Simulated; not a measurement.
# Structures of KPb: which is lowest?

Plane-wave DFT with scalar-relativistic PAW potentials, cutoff 500 eV, Γ-centred meshes chosen by cell and gap, Gaussian smearing with energies taken to zero width. Every cell was relaxed (cell and atoms) in a run of its own, within the symmetry of its start. Functional: r2SCAN.

Relaxed structures (starts from databases or built by putting these elements on another compound's sites):
A. Pm-3m, 2 atoms in the computed cell, a = 4.169 Å; sites (symmetry × multiplicity) K m-3m × 1, Pb m-3m × 1; start: built
B. P-6m2, 2 atoms in the computed cell, a = 3.708 Å, c = 6.072 Å; sites (symmetry × multiplicity) K -6m2 × 1, Pb -6m2 × 1; start: built
C. Fm-3m, 2 atoms in the computed cell, a = 7.095 Å; sites (symmetry × multiplicity) K m-3m × 4, Pb m-3m × 4; start: built

Question: Rank them by energy. Could pressure change the order?

Answer:
| structure | group | E − E(lowest) (meV/atom) | V (Å³/atom) | gap on mesh (eV) |
| --- | --- | --- | --- | --- |
| A | Pm-3m | 0.0 | 36.24 | 0.00 |
| B | P-6m2 | 38 | 36.15 | 0.00 |
| C | Fm-3m | 429 | 44.64 | 0.00 |

A is lowest, 38 meV/atom under B. The two lowest differ in volume by under 3 %, too little for a first-order estimate of what pressure does to that pair (other pairs aren't weighed here); with rigid cells even 3 % in favour of the higher one would need about 6 GPa. Other structures may lie lower than all of these, and vibrations aren't counted.

Spin-orbit coupling is left out, which matters for the bands of heavy elements. For Tl, Pb and Bi spin-orbit coupling shifts energies too.

Timing: 3 timed runs behind this (r2SCAN cell relaxation; inputs of 2 atoms) took 39 s to 3.1 min of wall time each, on one thread of Arm Neoverse V1 or Intel Xeon Platinum 8488C (Sapphire Rapids). Launch command: `dft run input.yaml --threads 1 --pin off --max-ram 2560MiB --backend cpu --events-out ev --progress --plain --runs-dir out`. The hosts were shared with other jobs. The program was a development build.
